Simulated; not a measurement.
# AgBr (rocksalt type): maximally localised Wannier functions

Where do the localised orbitals of AgBr (rocksalt type) sit, how far are they spread, and how do the settings change that? The runs, in order: PBE, anion s p, 6×6×6; PBE, anion s p, 4×4×4; PBE, anion s p, 8×8×8; PBE, anion p, 6×6×6; PBE, metal d and anion p, 6×6×6; PBE, metal d, 6×6×6; r2SCAN, anion s p, 6×6×6; r2SCAN, anion p, 6×6×6; r2SCAN, metal d, 6×6×6; HSE06, anion s p, 6×6×6 (level, trial orbitals, Wannier mesh).

Computed with an electronic-structure code (plane waves, PAW, unless a step's input says otherwise).

2 further runs of the same task are left out: 2 that didn't finish.

**What is known from experiment.**

The firmest quantities here are the spin-orbit separations in X-ray photoemission from powders, since a rigid shift of the energy scale leaves them unchanged. The Br 3d separation is about 1.1 eV in a hydrothermal powder with metallic silver at its surface [4] and about 1.2 eV in solvothermal microcrystals made from LiBr with PVP [3]. The latter also give an Ag 3d separation of 6.0 eV [3].

The absolute Br 3d₅/₂ and 3d₃/₂ binding energies differ more: 67.9 and 69.0 eV for the hydrothermal powder [4], against 66.8 and 68.0 eV for the microcrystals, referred to C 1s at 284.6 eV [3]. Charge referencing may account for much of the offset. On the same scale, the microcrystals give Ag 3d₅/₂ at 367.5 eV and 3d₃/₂ at 373.5 eV, assigned to Ag⁺ in AgBr or Ag₂O [3]. The spin-orbit labels printed in [3] are interchanged and are corrected here.

For the optical gap, an absorption edge near 470 nm in precipitated particles converts to 2.64 eV [2], close to the usual indirect gap of about 2.6 eV. Lattice vibrations lower this gap relative to a static-lattice calculation.

Two gap values are more doubtful. Diffuse reflectance of microcrystals made from KBr gives about 2.40 eV [3], which is low for AgBr. A Tauc plot of (Ahν)² for a precipitated powder gives 2.60 eV [1], but that form presumes direct transitions, which in AgBr begin far higher.

Sources

[1] "Hydrothermal and Co-Precipitation Combined with Photo-Reduced Preparation of Ag/AgBr/MgBi2O6 Composites for Visible Light Degradation Toward Organics" (2024, doi:10.3390/nano14231865)
[2] "Magnetically Separable Fe3O4/AgBr Hybrid Materials: Highly Efficient Photocatalytic Activity and Good Stability" (2015, doi:10.1186/s11671-015-0952-x)
[3] "Shape tailoring of AgBr microstructures: effect of the cations of different bromide sources and applied surfactants" (2021, doi:10.1039/d0ra09144h)
[4] "Photocatalytic degradation of 2,4-dichlorophenol using nanomaterials silver halide catalysts" (2024, doi:10.1007/s11356-024-31921-1)

This is context; the session makes no direct comparison.

## (1) Starting point

It takes space group Fm-3m (No. 225, cubic). The conventional cell has a = 5.785 Å, b = 5.785 Å, c = 5.785 Å, α = 90.00°, β = 90.00°, γ = 90.00°. Ag (site symmetry m-3m) has 6 Br at 2.89 Å as nearest neighbours. Br (site symmetry m-3m) has 6 Ag at 2.89 Å as nearest neighbours.

As a file:

```
Ag Br
1.0
     0.00000    2.89273    2.89273
     2.89273    0.00000    2.89273
     2.89273    2.89273    0.00000
Ag Br
1 1
Direct
  0.00000 0.00000 0.00000
  0.50000 0.50000 0.50000
```

Cell and atoms come from an earlier r2SCAN relaxation.

## (2) PBE, anion s p, 6×6×6

Contents of input.yaml:

```yaml
crystal:
  lattice:
    - [0.0, 2.8927333105, 2.8927333105]
    - [2.8927333105, 0.0, 2.8927333105]
    - [2.8927333105, 2.8927333105, 0.0]
  atoms:
    - { symbol: Ag, position: [0.0, 0.0, 0.0] }
    - { symbol: Br, position: [0.5, 0.5, 0.5] }
kpoints:
  mp_grid: { grid: [6, 6, 6] }
  band_path:
    path:
      - [[0.0, 0.0, 0.0], [0.5, -1.188821792622e-34, 0.5], [0.625, 0.25, 0.625]]
      - [[0.375, 0.375, 0.75], [0.0, 0.0, 0.0], [0.5, 0.5, 0.5], [0.5, 0.25, 0.75], [0.5, -1.188821792622e-34, 0.5]]
    npoints: 10
hamiltonian:
  xc: pbe
scf:
  occupations: { method: fixed }
  n_extra_bands: 6
output:
  forces: false
  stress: false
  eigenvalues: true
  wannier:
    kmesh: [6, 6, 6]
    projections: [{ species: Br, l: s }, { species: Br, l: p }]
    minimise: true
    write_hr: true
    conv_tol: 1.0e-08
    max_iter: 3000
```

The run is started by

```sh
dft run input.yaml --threads 4 --pin off --max-ram 3686MiB --backend cpu --events-out ev --progress --plain --runs-dir out
```

What it wrote, shortened:

```text
Warning: RAYON_NUM_THREADS=4 ignored (pool sized by the plan → 4); use --threads N
scf.n_extra_bands = 6 over 13 filled bands (N_el = 26.0): the run solves 19 bands
[...]
Pseudopotentials: kind: paw
Pseudopotential: Ag, paw, valence charge 19, recommended cutoff 420 eV (normal), Ag.paw
Pseudopotential: Br, paw, valence charge 7, recommended cutoff 420 eV (normal), Br.paw
Functional definition: PBE
[...]
Crystal: 2 atoms, lattice volume = 48.412 Å³
Basis set: ecut = 420 eV, 941 PW (Γ)
Bands: 19, of which v1, the nominal top of the filled ones, is band 13 counted from 1 (12 counted from 0)
Symmetry: 48 space group operations
Space group: Fm-3m (ITA 225), of the structure as read, at distance tolerance 3.6e-5 Å
k-points: 16 of 216
[...]
SCF iter   1: F=—  HF=-10374.358244 eV  |F-HF|=—  |Δ(HF+E_count)|=         —  Δρ=3.19e-4  dr2=2.64e-5  ethr=1.77e-3  ⟨swp⟩=5.0  Hψ=1225  notcnv=0  defer=60
[...]
SCF iter   6: F=-10374.360003 eV  HF=-10374.360003 eV  |F-HF|=7.69e-10  |Δ(HF+E_count)|=   4.87e-9  Δρ=2.66e-6  dr2=2.91e-9  ethr=1.28e-10  ⟨swp⟩=7.2  Hψ=1399  notcnv=0
[...]
NSCF: frozen V_eff on 62 k-points
NSCF: frozen V_eff on 19 k-points
the Wannier pass solved 19 of the 216 points of its mesh, and has the states at the others by symmetry: states obtained by the crystal's operations at points that were solved too leave a residual of 3.94e-13 eV (read by the count's bands and the next), within 4.17e-6 eV
SCF converged after 6 iterations
Free energy (F): -10374.360003 eV
[...]
E sigma→0 (E₀):  -10374.360003 eV
Fermi energy:    7.816818 eV
[...]
--- Band table (eV; the first three rows and the last of 16) ---
  k-point 0: bands = ["-82.2002", "-45.7308", "-45.7308", "-45.7308", "-7.1154", "5.1163", "5.1163", "5.1169", "5.1169", "5.1169", "5.9667", "5.9667", "5.9667", "8.4945", "17.7462", "17.7462", "17.7462", "19.0036", "19.5107"]
[...]
Wannier search: line search 1 of at most 3000: gauge-dependent spread (as the search counts it) 1.9044675 Å², largest recent change 2.4e-2 Å² and fall left 1.3e-4 Å² against conv_tol 1.0e-8 Å², 0 stops escaped
```

Wall time 1.6 s (4 threads of AMD EPYC 7R43 (Zen 3), shared host); peak memory 0.39 GiB.

wannier.win, as written (k points left out):

```
! dft wannier90 interface
! projections by site (counted from 0) and shell: 1 4S, 1 4P
! states of the run's bands (counted from 1): 5-5, combinations of 6-13
! their least projectability: 0.8137
num_bands = 4
num_wann  = 4
num_iter  = 2000
conv_tol = 1e-8
conv_window = 5
guiding_centres = true
write_hr = true

begin unit_cell_cart
Ang
  0.0  2.8927333105  2.8927333105
  2.8927333105  0.0  2.8927333105
  2.8927333105  2.8927333105  0.0
end unit_cell_cart

begin atoms_frac
Ag  0.0  0.0  0.0
Br  0.5  0.5  0.5
end atoms_frac

mp_grid = 6 6 6
```

wannier.win names the bands that the functions span: 5, combinations of 6-13 (counted from 1; 13 are filled). Combinations are drawn from entangled bands, so such a model needn't follow any one band.

The head of wannier.spreads.toml:

```toml
omega_i_ang2 = 10.675019092620715
omega_d_ang2 = 0.0024321232162183002
omega_od_ang2 = 1.1723946712445157
omega_total_ang2 = 11.84984588708145
least_projectability = 0.8136537619121608
b_vectors_match_mmn = true
n_iter = 30
converged = true
rejected_fitted_steps = 1
```

The functions (centres in Å, on-site energies from the top of the filled bands):

| n | x | y | z | spread (Å²) | on-site (eV) | nearest atoms | distance (Å) |
| --- | --- | --- | --- | --- | --- | --- | --- |
| 1 | 2.620 | 2.620 | 3.165 | 2.962 | -5.637 | Br2 | 0.47 |
| 2 | 3.165 | 3.165 | 3.165 | 2.962 | -5.637 | Br2 | 0.47 |
| 3 | 3.165 | 2.620 | 2.620 | 2.962 | -5.637 | Br2 | 0.47 |
| 4 | 2.620 | 3.165 | 2.620 | 2.962 | -5.637 | Br2 | 0.47 |

## (3) PBE, anion s p, 4×4×4

input.yaml, as its differences from that of step 2:

```diff
@@ -25,3 +25,3 @@
   wannier:
-    kmesh: [6, 6, 6]
+    kmesh: [4, 4, 4]
     projections: [{ species: Br, l: s }, { species: Br, l: p }]
@@ -31 +31,5 @@
     max_iter: 3000
+  write_density: true
+  write_potential: true
+  elf: true
+  volumetric_format: npy
```

The run is started by

```sh
dft run input.yaml --threads 4 --pin off --max-ram 3686MiB --backend cpu --events-out ev --progress --plain --runs-dir out
```

What it wrote, shortened:

```text
Warning: RAYON_NUM_THREADS=4 ignored (pool sized by the plan → 4); use --threads N
scf.n_extra_bands = 6 over 13 filled bands (N_el = 26.0): the run solves 19 bands
[...]
[... 4 set-up lines as earlier in the session ...]
[...]
Crystal: 2 atoms, lattice volume = 48.412 Å³
Basis set: ecut = 420 eV, 941 PW (Γ)
Bands: 19, of which v1, the nominal top of the filled ones, is band 13 counted from 1 (12 counted from 0)
[... 2 set-up lines as earlier in the session ...]
k-points: 16 of 216
[...]
SCF iter   1: F=—  HF=-10374.358244 eV  |F-HF|=—  |Δ(HF+E_count)|=         —  Δρ=3.19e-4  dr2=2.64e-5  ethr=1.77e-3  ⟨swp⟩=5.0  Hψ=1225  notcnv=0  defer=60
[...]
SCF iter   6: F=-10374.360003 eV  HF=-10374.360003 eV  |F-HF|=7.69e-10  |Δ(HF+E_count)|=   4.87e-9  Δρ=2.66e-6  dr2=2.91e-9  ethr=1.28e-10  ⟨swp⟩=7.2  Hψ=1399  notcnv=0
[...]
NSCF: frozen V_eff on 62 k-points
NSCF: frozen V_eff on 11 k-points
the Wannier pass solved 11 of the 64 points of its mesh, and has the states at the others by symmetry: states obtained by the crystal's operations at points that were solved too leave a residual of 4.31e-13 eV (read by the count's bands and the next), within 6.67e-6 eV
SCF converged after 6 iterations
Free energy (F): -10374.360003 eV
[...]
E sigma→0 (E₀):  -10374.360003 eV
Fermi energy:    7.816818 eV
[...]
--- Band table (eV; the first three rows and the last of 16) ---
  k-point 0: bands = ["-82.2002", "-45.7308", "-45.7308", "-45.7308", "-7.1154", "5.1163", "5.1163", "5.1169", "5.1169", "5.1169", "5.9667", "5.9667", "5.9667", "8.4945", "17.7462", "17.7462", "17.7462", "19.0036", "19.5107"]
[...]
Wannier search: line search 1 of at most 3000: gauge-dependent spread (as the search counts it) 1.7894500 Å², largest recent change 6.7e-3 Å² and fall left 2.1e-5 Å² against conv_tol 1.0e-8 Å², 0 stops escaped
```

Run time: 1.5 s. Hardware: 4 threads of AMD EPYC 7R43 (Zen 3), shared host; peak memory 0.36 GiB.

wannier.win names the bands that the functions span: 5, combinations of 6-13 (counted from 1; 13 are filled). Combinations are drawn from entangled bands, so such a model needn't follow any one band.

The head of wannier.spreads.toml:

```toml
omega_i_ang2 = 8.09337221306729
omega_d_ang2 = 0.0033739021627658006
omega_od_ang2 = 1.0614504839032752
omega_total_ang2 = 9.158196599133332
least_projectability = 0.8223542261468684
b_vectors_match_mmn = true
n_iter = 30
converged = true
rejected_fitted_steps = 0
```

The functions (centres in Å, on-site energies from the top of the filled bands):

| n | x | y | z | spread (Å²) | on-site (eV) | nearest atoms | distance (Å) |
| --- | --- | --- | --- | --- | --- | --- | --- |
| 1 | 2.609 | 3.176 | 3.176 | 2.290 | -5.629 | Br2 | 0.49 |
| 2 | 3.176 | 3.176 | 2.609 | 2.290 | -5.629 | Br2 | 0.49 |
| 3 | 2.609 | 2.609 | 2.609 | 2.290 | -5.629 | Br2 | 0.49 |
| 4 | 3.176 | 2.609 | 3.176 | 2.290 | -5.629 | Br2 | 0.49 |

## (4) PBE, anion s p, 8×8×8

input.yaml, as its differences from that of step 3:

```diff
@@ -25,3 +25,3 @@
   wannier:
-    kmesh: [4, 4, 4]
+    kmesh: [8, 8, 8]
     projections: [{ species: Br, l: s }, { species: Br, l: p }]
@@ -31,5 +31 @@
     max_iter: 3000
-  write_density: true
-  write_potential: true
-  elf: true
-  volumetric_format: npy
```

The run is started by

```sh
dft run input.yaml --threads 4 --pin off --max-ram 3686MiB --backend cpu --events-out ev --progress --plain --runs-dir out
```

What it wrote, shortened:

```text
Warning: RAYON_NUM_THREADS=4 ignored (pool sized by the plan → 4); use --threads N
scf.n_extra_bands = 6 over 13 filled bands (N_el = 26.0): the run solves 19 bands
[...]
[... 4 set-up lines as earlier in the session ...]
[...]
Crystal: 2 atoms, lattice volume = 48.412 Å³
Basis set: ecut = 420 eV, 941 PW (Γ)
Bands: 19, of which v1, the nominal top of the filled ones, is band 13 counted from 1 (12 counted from 0)
[... 2 set-up lines as earlier in the session ...]
k-points: 16 of 216
[...]
SCF iter   1: F=—  HF=-10374.358244 eV  |F-HF|=—  |Δ(HF+E_count)|=         —  Δρ=3.19e-4  dr2=2.64e-5  ethr=1.77e-3  ⟨swp⟩=5.0  Hψ=1225  notcnv=0  defer=60
[...]
SCF iter   6: F=-10374.360003 eV  HF=-10374.360003 eV  |F-HF|=7.69e-10  |Δ(HF+E_count)|=   4.87e-9  Δρ=2.66e-6  dr2=2.91e-9  ethr=1.28e-10  ⟨swp⟩=7.2  Hψ=1399  notcnv=0
[...]
NSCF: frozen V_eff on 62 k-points
NSCF: frozen V_eff on 32 k-points
the Wannier pass solved 32 of the 512 points of its mesh, and has the states at the others by symmetry: states obtained by the crystal's operations at points that were solved too leave a residual of 3.24e-13 eV (read by the count's bands and the next), within 5.56e-6 eV
SCF converged after 6 iterations
Free energy (F): -10374.360003 eV
[...]
E sigma→0 (E₀):  -10374.360003 eV
Fermi energy:    7.816818 eV
[...]
--- Band table (eV; the first three rows and the last of 16) ---
  k-point 0: bands = ["-82.2002", "-45.7308", "-45.7308", "-45.7308", "-7.1154", "5.1163", "5.1163", "5.1169", "5.1169", "5.1169", "5.9667", "5.9667", "5.9667", "8.4945", "17.7462", "17.7462", "17.7462", "19.0036", "19.5107"]
[...]
Wannier search: line search 1 of at most 3000: gauge-dependent spread (as the search counts it) 1.9313291 Å², largest recent change 3.6e-2 Å² and fall left 1.1e-4 Å² against conv_tol 1.0e-8 Å², 0 stops escaped
```

It took 2.7 s on 4 threads of AMD EPYC 7R43 (Zen 3), shared host; peak memory 0.45 GiB.

wannier.win names the bands that the functions span: 5, combinations of 6-13 (counted from 1; 13 are filled). Combinations are drawn from entangled bands, so such a model needn't follow any one band.

The head of wannier.spreads.toml:

```toml
omega_i_ang2 = 12.27206224770896
omega_d_ang2 = 0.0020792471498905446
omega_od_ang2 = 1.1887331147026015
omega_total_ang2 = 13.462874609561451
least_projectability = 0.7920894461362543
b_vectors_match_mmn = true
n_iter = 33
converged = true
rejected_fitted_steps = 0
```

The functions (centres in Å, on-site energies from the top of the filled bands):

| n | x | y | z | spread (Å²) | on-site (eV) | nearest atoms | distance (Å) |
| --- | --- | --- | --- | --- | --- | --- | --- |
| 1 | 2.625 | 3.160 | 2.625 | 3.366 | -5.638 | Br2 | 0.46 |
| 2 | 3.160 | 3.160 | 3.160 | 3.366 | -5.638 | Br2 | 0.46 |
| 3 | 3.160 | 2.625 | 2.625 | 3.366 | -5.638 | Br2 | 0.46 |
| 4 | 2.625 | 2.625 | 3.160 | 3.366 | -5.638 | Br2 | 0.46 |

## (5) PBE, anion p, 6×6×6

input.yaml, as its differences from that of step 4:

```diff
@@ -25,4 +25,4 @@
   wannier:
-    kmesh: [8, 8, 8]
-    projections: [{ species: Br, l: s }, { species: Br, l: p }]
+    kmesh: [6, 6, 6]
+    projections: [{ species: Br, l: p }]
     minimise: true
```

The run is started by

```sh
dft run input.yaml --threads 4 --pin off --max-ram 3686MiB --backend cpu --events-out ev --progress --plain --runs-dir out
```

What it wrote, shortened:

```text
Warning: RAYON_NUM_THREADS=4 ignored (pool sized by the plan → 4); use --threads N
scf.n_extra_bands = 6 over 13 filled bands (N_el = 26.0): the run solves 19 bands
[...]
[... 4 set-up lines as earlier in the session ...]
[...]
Crystal: 2 atoms, lattice volume = 48.412 Å³
Basis set: ecut = 420 eV, 941 PW (Γ)
Bands: 19, of which v1, the nominal top of the filled ones, is band 13 counted from 1 (12 counted from 0)
[... 2 set-up lines as earlier in the session ...]
k-points: 16 of 216
[...]
SCF iter   1: F=—  HF=-10374.358244 eV  |F-HF|=—  |Δ(HF+E_count)|=         —  Δρ=3.19e-4  dr2=2.64e-5  ethr=1.77e-3  ⟨swp⟩=5.0  Hψ=1225  notcnv=0  defer=60
[...]
SCF iter   6: F=-10374.360003 eV  HF=-10374.360003 eV  |F-HF|=7.69e-10  |Δ(HF+E_count)|=   4.87e-9  Δρ=2.66e-6  dr2=2.91e-9  ethr=1.28e-10  ⟨swp⟩=7.2  Hψ=1399  notcnv=0
[...]
NSCF: frozen V_eff on 62 k-points
NSCF: frozen V_eff on 19 k-points
the Wannier pass solved 19 of the 216 points of its mesh, and has the states at the others by symmetry: states obtained by the crystal's operations at points that were solved too leave a residual of 3.94e-13 eV (read by the count's bands and the next), within 4.17e-6 eV
SCF converged after 6 iterations
Free energy (F): -10374.360003 eV
[...]
E sigma→0 (E₀):  -10374.360003 eV
Fermi energy:    7.816818 eV
[...]
--- Band table (eV; the first three rows and the last of 16) ---
  k-point 0: bands = ["-82.2002", "-45.7308", "-45.7308", "-45.7308", "-7.1154", "5.1163", "5.1163", "5.1169", "5.1169", "5.1169", "5.9667", "5.9667", "5.9667", "8.4945", "17.7462", "17.7462", "17.7462", "19.0036", "19.5107"]
[...]
Wannier search: line search 1 of at most 3000: gauge-dependent spread (as the search counts it) 0.3451948 Å², largest recent change 1.3e-2 Å² and fall left 5.8e-6 Å² against conv_tol 1.0e-8 Å², 0 stops escaped
```

Wall time 1.7 s (4 threads of AMD EPYC 7R43 (Zen 3), shared host); peak memory 0.39 GiB.

wannier.win names the bands that the functions span: combinations of 6-13 (counted from 1; 13 are filled). Combinations are drawn from entangled bands, so such a model needn't follow any one band.

The head of wannier.spreads.toml:

```toml
omega_i_ang2 = 11.489691675394656
omega_d_ang2 = 0.000000000000000000002644758962885225
omega_od_ang2 = 0.29849200341225973
omega_total_ang2 = 11.788183678806917
least_projectability = 0.8170150051319981
b_vectors_match_mmn = true
n_iter = 29
converged = true
rejected_fitted_steps = 0
```

The functions (centres in Å, on-site energies from the top of the filled bands):

| n | x | y | z | spread (Å²) | on-site (eV) | nearest atoms | distance (Å) |
| --- | --- | --- | --- | --- | --- | --- | --- |
| 1 | 2.893 | 2.893 | 2.893 | 3.929 | -2.679 | Br2 | 0.00 |
| 2 | 2.893 | 2.893 | 2.893 | 3.929 | -2.679 | Br2 | 0.00 |
| 3 | 2.893 | 2.893 | 2.893 | 3.929 | -2.679 | Br2 | 0.00 |

## (6) PBE, metal d and anion p, 6×6×6

input.yaml, as its differences from that of step 5:

```diff
@@ -26,3 +26,3 @@
     kmesh: [6, 6, 6]
-    projections: [{ species: Br, l: p }]
+    projections: [{ species: Ag, l: d }, { species: Br, l: p }]
     minimise: true
```

The run is started by

```sh
dft run input.yaml --threads 4 --pin off --max-ram 3686MiB --backend cpu --events-out ev --progress --plain --runs-dir out
```

What it wrote, shortened:

```text
Warning: RAYON_NUM_THREADS=4 ignored (pool sized by the plan → 4); use --threads N
scf.n_extra_bands = 6 over 13 filled bands (N_el = 26.0): the run solves 19 bands
[...]
[... 4 set-up lines as earlier in the session ...]
[...]
Crystal: 2 atoms, lattice volume = 48.412 Å³
Basis set: ecut = 420 eV, 941 PW (Γ)
Bands: 19, of which v1, the nominal top of the filled ones, is band 13 counted from 1 (12 counted from 0)
[... 2 set-up lines as earlier in the session ...]
k-points: 16 of 216
[...]
SCF iter   1: F=—  HF=-10374.358244 eV  |F-HF|=—  |Δ(HF+E_count)|=         —  Δρ=3.19e-4  dr2=2.64e-5  ethr=1.77e-3  ⟨swp⟩=5.0  Hψ=1225  notcnv=0  defer=60
[...]
SCF iter   6: F=-10374.360003 eV  HF=-10374.360003 eV  |F-HF|=7.69e-10  |Δ(HF+E_count)|=   4.87e-9  Δρ=2.66e-6  dr2=2.91e-9  ethr=1.28e-10  ⟨swp⟩=7.2  Hψ=1399  notcnv=0
[...]
NSCF: frozen V_eff on 62 k-points
NSCF: frozen V_eff on 19 k-points
the Wannier pass solved 19 of the 216 points of its mesh, and has the states at the others by symmetry: states obtained by the crystal's operations at points that were solved too leave a residual of 3.94e-13 eV (read by the count's bands and the next), within 4.17e-6 eV
SCF converged after 6 iterations
Free energy (F): -10374.360003 eV
[...]
E sigma→0 (E₀):  -10374.360003 eV
Fermi energy:    7.816818 eV
[...]
--- Band table (eV; the first three rows and the last of 16) ---
  k-point 0: bands = ["-82.2002", "-45.7308", "-45.7308", "-45.7308", "-7.1154", "5.1163", "5.1163", "5.1169", "5.1169", "5.1169", "5.9667", "5.9667", "5.9667", "8.4945", "17.7462", "17.7462", "17.7462", "19.0036", "19.5107"]
[...]
Wannier search: line search 1 of at most 3000: gauge-dependent spread (as the search counts it) 0.3049968 Å², largest recent change 7.9e-3 Å² and fall left 2.6e-6 Å² against conv_tol 1.0e-8 Å², 0 stops escaped
```

Wall time 2.4 s (4 threads of AMD EPYC 7R43 (Zen 3), shared host); peak memory 0.38 GiB.

wannier.win, as written (k points left out):

```
! dft wannier90 interface
! projections by site (counted from 0) and shell: 0 4D, 1 4P
! states of the run's bands (counted from 1): 6-13
! their least projectability: 0.8471
num_bands = 8
num_wann  = 8
num_iter  = 2000
conv_tol = 1e-8
conv_window = 5
guiding_centres = true
write_hr = true

begin unit_cell_cart
Ang
  0.0  2.8927333105  2.8927333105
  2.8927333105  0.0  2.8927333105
  2.8927333105  2.8927333105  0.0
end unit_cell_cart

begin atoms_frac
Ag  0.0  0.0  0.0
Br  0.5  0.5  0.5
end atoms_frac

mp_grid = 6 6 6
```

wannier.win names the bands that the functions span: 6-13 (counted from 1; 13 are filled).

The head of wannier.spreads.toml:

```toml
omega_i_ang2 = 9.521621642142264
omega_d_ang2 = 0.000000000000000003719626232394845
omega_od_ang2 = 0.272137526832271
omega_total_ang2 = 9.793759168974535
least_projectability = 0.8471421706305549
b_vectors_match_mmn = true
n_iter = 57
converged = true
rejected_fitted_steps = 0
```

The functions (centres in Å, on-site energies from the top of the filled bands):

| n | x | y | z | spread (Å²) | on-site (eV) | nearest atoms | distance (Å) |
| --- | --- | --- | --- | --- | --- | --- | --- |
| 1 | 0.000 | 0.000 | 0.000 | 0.748 | -2.506 | Ag1 | 0.00 |
| 2 | 0.000 | 0.000 | 0.000 | 0.794 | -2.460 | Ag1 | 0.00 |
| 3 | 0.000 | 0.000 | 0.000 | 0.785 | -2.469 | Ag1 | 0.00 |
| 4 | 0.000 | 0.000 | 0.000 | 0.794 | -2.460 | Ag1 | 0.00 |
| 5 | 0.000 | 0.000 | 0.000 | 0.785 | -2.469 | Ag1 | 0.00 |
| 6 | 2.893 | 2.893 | 2.893 | 1.963 | -2.899 | Br2 | 0.00 |
| 7 | 2.893 | 2.893 | 2.893 | 1.963 | -2.899 | Br2 | 0.00 |
| 8 | 2.893 | 2.893 | 2.893 | 1.963 | -2.899 | Br2 | 0.00 |

(Continued in part 2 of 2.)
